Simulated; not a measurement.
What strain does to Na3OBr (Pm-3m)

A 5-atom cell of Na3OBr (Pm-3m) from a materials database, relaxed with r2SCAN. Space group Pm-3m (No. 221), cubic; a = 4.536 Å in the conventional setting, 18.66 Å³ an atom. Na is surrounded by 2 O at 2.27 Å and 4 Br at 3.21 Å; Br is surrounded by 12 Na at 3.21 Å; O is surrounded by 6 Na at 2.27 Å.

The axes x, y and z are those of this cell:
```
CELL_PARAMETERS angstrom
4.53581 0.00000 0.00000
0.00000 4.53581 0.00000
0.00000 0.00000 4.53581
ATOMIC_POSITIONS crystal
Na 0.00000 0.50000 0.50000
Na 0.50000 0.00000 0.50000
Na 0.50000 0.50000 0.00000
Br 0.00000 0.00000 0.00000
O 0.50000 0.50000 0.50000
```

Unstrained: With PBE the gap is 2.020 eV and direct, at Γ. With r2SCAN the gap is 2.612 eV and direct, at Γ. HSE06 gives a direct gap of 3.383 eV at Γ. Meshes: PBE 6×6×6, r2SCAN 6×6×6, HSE06 4×4×4. Strains are changes of length per length, and xy shears are angles. After each strain the atoms were relaxed again with r2SCAN in this cell and within any symmetry left, so distortions that break it or need a larger cell weren't tested; points keep the names that they have in the unstrained zone. Calculated for a static, non-magnetic cell.

Changes of the least gap in eV (an overlap counts as a negative gap):
```csv
strain,volume change (%),space group,PBE,r2SCAN,HSE06,"energy rise, r2SCAN (meV/atom)"
"epitaxial -5.23 % in the xy plane, free normal strain +2.76 %",-7.7,P4/mmm,+0.199,+0.223,+0.266,32.0
isotropic -2.92 % on every length,-8.5,Pm-3m,+0.291,+0.325,+0.348,17.8
"xy shear, engineering strain (angle) -3.57 %",0.0,Cmmm,-0.040,-0.040,-0.040,1.7
```

Epitaxial -5.23 % in the xy plane, free normal strain +2.76 %. HSE06: the gap goes from 3.383 to 3.649 eV (+0.266 eV); with r2SCAN the top three valence levels at Γ, degenerate before, become 2+1 from the top over 112 meV. Stress change with r2SCAN, compression positive: xx +5.89, yy +5.89, zz 0.00 GPa.

Isotropic -2.92 % on every length. HSE06: the gap goes from 3.383 to 3.731 eV (+0.348 eV). Stress change with r2SCAN, compression positive: xx +3.91, yy +3.91, zz +3.91 GPa. For HSE06, dE_g/d ln V = -3.9 eV over this step.

Xy shear, engineering strain (angle) -3.57 %. HSE06: the gap goes from 3.383 to 3.343 eV (-0.040 eV); with r2SCAN the top three valence levels at Γ, degenerate before, become 1+1+1 from the top over 72 meV. Stress change with r2SCAN, compression positive: xx +0.02, yy +0.02, zz +0.02, xy +0.84 GPa.

The runs are scalar-relativistic, without spin-orbit coupling.

The meshes of the hybrids are coarse, so their gaps aren't converged to the digits shown.

The splittings at Γ are without spin-orbit coupling, which is tenths of an eV in such compounds, regroups them and changes the shifts of the gap.

Wall-clock times with 5 atoms in the input: PBE single point (4 runs), 0.96 to 2.1 s each; r2SCAN single point (4 runs), 2.7 to 6.2 s each; HSE06 single point (4 runs), 19 to 27 s each. They ran on 4 threads of Arm Neoverse V1. Launch command: `dft run input.yaml --threads 4 --pin off --max-ram 4608MiB --backend cpu --events-out ev --progress --plain --runs-dir out`. Each time covers all that its run computed. The hosts were shared, and the program was a development build.
